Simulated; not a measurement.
Runs of the program on LiMoO2. Symmetry: R-3m, No. 166, trigonal system. The conventional cell has a = 2.769 Å, b = 2.769 Å, c = 16.050 Å, α = 90.00°, β = 90.00°, γ = 120.00°. Around Mo (site symmetry -3m) lie 6 O at 2.12 Å. O (site symmetry 3m) is surrounded by 3 Li at 2.05 Å and 3 Mo at 2.12 Å. Li (site symmetry -3m) has 6 O at 2.05 Å as nearest neighbours. The cell comes from a database or a generator and needn't be the stable form of this composition.

```tsv
screening (1/Å)	gap on the mesh (eV)	pressure (GPa)	largest force (eV/Å)
0.6	none	-2.5	0.35
0.1	none	(a)	0.47
0.2	none	-5.0	0.57
0.3	none	-4.6	0.49
0.4	none	(b)	0.44
0.15	none	-5.1	0.65
```

Alike in all rows: task single point; level HSE06 form with a typed share of exact exchange; potentials or basis built-in PAW; no spin polarisation; cell as given; k mesh 6 × 6 × 6; cutoff (eV) 420; smearing fermi-dirac 0.05 eV; the mesh is coarse, so values aren't converged.

Task: Estimate the missing entries.

Result: (a) -5.6; (b) -3.9.

Caveats: all runs use coarse meshes; an odd number of electrons without spin polarisation forces a metal; a magnetic or distorted state may lie lower; the PAW data sets come from PBE, with cores solved anew for the run's functional, which leaves a small shift of forces and pressure; the thresholds are loose for stress.

A k mesh can miss the band edges, and the runs leave out spin-orbit coupling on Mo.

A gap of «none» marks a metal or a gap under the smearing width.

Timing: 6 timed runs behind this (inputs of 4 atoms) needed 44 to 51 s of wall time each (median 46 s), on 2 threads of Intel Xeon Platinum 8259CL (Skylake/Cascade Lake). Launch command: `dft run input.yaml --threads 2 --pin off --max-ram 5632MiB --backend cpu --events-out ev --progress --plain --runs-dir out`. The hosts were shared, so the times are rough. The program was a development build.
